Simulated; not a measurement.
**Strain response of YHg**

Method: DFT PBEsol, scalar-relativistic, plane waves, PAW. Settings: 420 eV cutoff, 14×14×14 k-mesh, Gaussian smearing of 0.10 eV, no spin polarisation.

Reference structure (relaxed):

```
CELL_PARAMETERS angstrom
3.66599 0.00000 0.00000
0.00000 3.66599 0.00000
0.00000 0.00000 3.66599
ATOMIC_POSITIONS crystal
Y 0.50000 0.50000 0.50000
Hg 0.00000 0.00000 0.00000
```

Deformation: shear that moves c along a by the strain times its height over the a-b plane, the cell held and the atoms relaxed, all within the symmetry that the strain leaves. Energies are extrapolated to zero smearing. Stress is positive in compression, on the Cartesian axes of the cell above.

Spin–orbit coupling is left out, which can shift energies with elements as heavy as these.

Strains computed: +2.0, +4.0, +6.0, +8.0, +12.0 %.

(1) At which strain does the energy stand 19.0 meV/atom over the relaxed crystal with σxx = 0.12, σyy = 0.18, σzz = 0.47, σyz = 0.00, σxz = -3.01, σxy = 0.00 GPa?

## Answers

(1) +8.0 %.

Time and hardware: 6 of the runs behind this (PBEsol single point; inputs of 2 atoms) took 4.2 to 10 s of wall time each (median 10 s), on one thread of AMD EPYC 9R45 (Zen 5) or Arm Neoverse V2. The hosts were shared with other jobs. The program was a development build.
